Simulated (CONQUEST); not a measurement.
GaSb:

```xyz
4
Lattice="4.3261 0.0000 0.0000 0.0000 4.3261 0.0000 0.0000 0.0000 6.1180" Properties=species:S:1:pos:R:3 pbc="T T T"
Sb    2.1544    0.0169    4.5615
Sb    4.3175    2.1799    1.5025
Ga    0.0207    4.2983    0.0218
Ga    2.1837    2.1352    3.0808
```

The cell isn't the ideal one: atoms moved at random, drawn with an rms of 0.05 Å.

Base run:

| Quantity | Value |
| --- | --- |
| Program | CONQUEST 1.3 |
| Functional | PBE |
| Potentials or basis | PseudoDojo NC PBE, DZP, multi-site functions of range 12 bohr, grid cutoff 120 Ha |
| k mesh | 6 × 6 × 5 |
| Occupations | fermi-dirac, width 0.05 eV |
| Spin | no spin polarisation |

Its results: band gap on the k mesh 0.11 eV; pressure 2.8 GPa; largest force 0.628 eV/Å.

Question: The run is repeated on the same cell with these changes: potentials or basis from PseudoDojo NC PBE, DZP, multi-site functions of range 12 bohr, grid cutoff 120 Ha to PseudoDojo NC PBE, DZP, multi-site functions of range 8 bohr, grid cutoff 120 Ha. What comes out?

Answer: Band gap on the k mesh 0.29 eV; pressure 3.1 GPa; largest force 0.629 eV/Å.

Caveats: multi-site functions contract the basis, which raises the energy a little and makes forces and stress less exact; spin-orbit coupling is left out, which moves the levels of the heavy elements; an odd mesh through Γ misses points on the zone boundary, where band edges often lie; the basis of atomic orbitals isn't converged, which shifts pressures, moduli and gaps; the box holds several primitive cells, so bands are folded and the points are those of the box's own zone (some runs).

Timing: of two timed runs behind this (PBE single point), the shorter took 60 s of wall time and the longer 92 s, on one thread of AMD EPYC 9R45 (Zen 5). Launch command: `Conquest`. The hosts were shared with other jobs.
